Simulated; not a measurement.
Structure search for SiNi

The calculation used an electronic-structure code, DFT PBE, scalar-relativistic, plane waves, PAW. Settings: cutoff 420 eV, Γ-centred meshes spaced at most about 0.3 Å⁻¹, and about 0.25 Å⁻¹ or finer for metals (2π included), Gaussian smearing. No spin polarisation.

The zero of energy is the elements' standard structures at the same level; no fitted shifts are applied.

All energies are static (0 K, no zero-point motion). Only the structures computed here compete, so a lower one can exist. For metals, differences of a few meV/atom aren't resolved. A magnetic state wasn't ruled out in cells without spin, among them Pnma, Pmmn, P2_13, R-3m, Pmma and others.

Invented guesses and database cells were relaxed alike, and ends that match in structure were merged. ΔE counts from the first row. Coordination counts Si atoms around Ni (those within 1.25 times the shortest such distance or 1.15 times the sum of covalent radii, 1.27 where that leaves under three; a plus sign parts nearer from farther groups). The ends were matched against large subsets of the Crystallography Open Database and the Materials Project, so a missing match doesn't prove that a structure is unreported.

```
 #                   reached from               type and space group  atoms  Å³/atom  coordination  ΔE (meV/atom)  gap on mesh (eV)  in databases                                                checks
 1          a measured cell (COD)                 MnP, Pnma (No. 62)      8     12.2          Ni 6              0              0.00           COD                                                     -
 2     a cell as deposited in COD                      Pmmn (No. 59)      4     11.7          Ni 6             51              0.00           COD  no imaginary mode at Γ (other wave vectors untested)
 3     a cell as deposited in COD        FeSi (B20), P2_13 (No. 198)      8     11.5          Ni 7            102              0.00           COD                                                     -
 4         a known structure type        CuPt (L1_1), R-3m (No. 166)      2     11.6          Ni 6            166              0.00             -                                                     -
 5         AuCd (B19) type (Pmma)          AuCd (B19), Pmma (No. 51)      4     11.5          Ni 8            196              0.00      no match                                                     -
 6                    random cell      CuAu (L1_0), P4/mmm (No. 123)      2     11.4          Ni 8            224              0.00             -                                                     -
 7  caesium chloride type (Pm-3m)  caesium chloride, Pm-3m (No. 221)      2     11.4          Ni 8            228              0.00      no match                                                     -
 8                    random cell        NaTl (B32), Fd-3m (No. 227)      4     11.9        Ni 4+6            509              0.00      no match                                                     -
 9                WN type (Fm-3m)         rock salt, Fm-3m (No. 225)      2     13.3          Ni 6            523              0.00      no match                                                     -
10         a known structure type       zinc blende, F-43m (No. 216)      2     17.1          Ni 4            737              0.00             -                                                     -
```

The lowest: Space group Pnma (No. 62), orthorhombic, a = 5.154 Å, b = 3.375 Å, c = 5.620 Å. Si is surrounded by 6 Ni at 2.29–2.41 Å and 2 Si at 2.67 Å; Ni is surrounded by 6 Si at 2.29–2.41 Å and 4 Ni at 2.67–2.71 Å. Its energy over the elements is −0.50 eV/atom. It is a structure that the Crystallography Open Database (COD) lists.

```cif
data_structure
_symmetry_space_group_name_H-M 'P 1'
_symmetry_Int_Tables_number 1
_cell_length_a 5.1541
_cell_length_b 3.3755
_cell_length_c 5.6197
_cell_angle_alpha 90.000
_cell_angle_beta 90.000
_cell_angle_gamma 90.000
_cell_volume 97.77
loop_
_atom_site_label
_atom_site_type_symbol
_atom_site_fract_x
_atom_site_fract_y
_atom_site_fract_z
_atom_site_occupancy
Si1 Si 0.32125 0.75000 0.08408 1
Si2 Si 0.17875 0.25000 0.58408 1
Si3 Si 0.82125 0.75000 0.41592 1
Si4 Si 0.67875 0.25000 0.91592 1
Ni1 Ni 0.00822 0.25000 0.18849 1
Ni2 Ni 0.49178 0.75000 0.68849 1
Ni3 Ni 0.50822 0.25000 0.31151 1
Ni4 Ni 0.99178 0.75000 0.81151 1
```

The second: Space group Pmmn (No. 59), orthorhombic, a = 3.021 Å, b = 3.289 Å, c = 4.712 Å. Around Si lie 6 Ni at 2.35–2.40 Å and 4 Si at 2.68 Å; around Ni lie 6 Si at 2.35–2.40 Å and 4 Ni at 2.68 Å. Counting Si atoms around Ni, the first and the second both have Ni 6. Cells relaxed within their symmetry can be saddle points. Some types were kept out of the candidates beforehand, so the set may lack a known form.
